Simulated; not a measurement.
# LaBi: the effect of functional

LaBi:

```
Bi La
1.0
     0.00000    3.28250    3.28250
     3.28250    0.00000    3.28250
     3.28250    3.28250    0.00000
Bi La
1 1
Cartesian
  3.2825 3.2825 3.2825
  0.0000 0.0000 0.0000
```

Alike in all runs:

* Program: an electronic-structure code
* Task: band structure
* Potentials or basis: all-electron LAPW, scalar-relativistic
* Basis error allowed: 0.001 eV/atom
* k mesh: 7 × 7 × 7
* Occupations: fermi-dirac, width 0.05 eV
* Spin: no spin polarisation

```csv
functional,cutoff,pressure (GPa)
PBEsol,164 eV (chosen from the basis error),-0.1
LDA,163 eV (chosen from the basis error),?
r2SCAN,164 eV (chosen from the basis error),2.5
```

What does the run with functional LDA give?

Pressure -1.5 GPa.

Run times: 3 timed runs behind this (inputs of 2 atoms) took 5.7 to 7.5 s of wall time each, on 2 threads of Arm Neoverse V2. The hosts were shared, so the times are rough. The program was a development build.
